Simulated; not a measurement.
# InCu2: strain energy, fitted

InCu2, P6_3/mmc, a = 4.414 Å, c = 5.287 Å. The structure is a COD entry; whether it is the stable form wasn't checked. The program: r2SCAN, PAW, 500 eV, Γ-centred 12×12×8 mesh on 6 atoms, Gaussian smearing 0.10 eV; no spin polarisation. Series: uniaxial strain along c, with a, b and atoms relaxed; x is the strain in per cent. y is the free energy over the unstrained cell, V0 = 14.870 Å³/atom.

```
x (%) y (meV/atom)
 -4.5             ?
 -3.0         11.87
 -1.5          2.80
  0.0          0.00
  1.5          2.15
  3.0          7.36
  4.5         15.39
```

Task: Fit y = c2 x² + c3 x³ to the other rows, turn c2 into a modulus, and predict the missing energy.

Result: Least squares on the rows shown. y = 1.0878 x² − 0.074494 x³. In eV per unit strain² c2 is 10.88; this is Young's modulus along the axis (E = ½ Y V0 ε²): 2 × 10.88 × 160.2 / (14.870) = 234 GPa. With a term in x⁴ added, the coefficient of x² becomes 1.029, 5 % less, which shows how far this figure hangs on the form. At x = -4.5 the fit asked for gives 28.82 meV/atom. The run gave 28.25 meV/atom, so the fit is 0.57 meV/atom too high, 2 % of the span of the series, against an rms of 0.21 meV/atom on the fitted rows. The row lies outside the fitted range. With a term in x⁴ added, a fit to the same known rows predicts 30.43 meV/atom, further off still.

Cost: 7 runs of about 34 core-minutes in all, on Oxide Virtual Turin-like Processor (Zen 5) (shared hosts).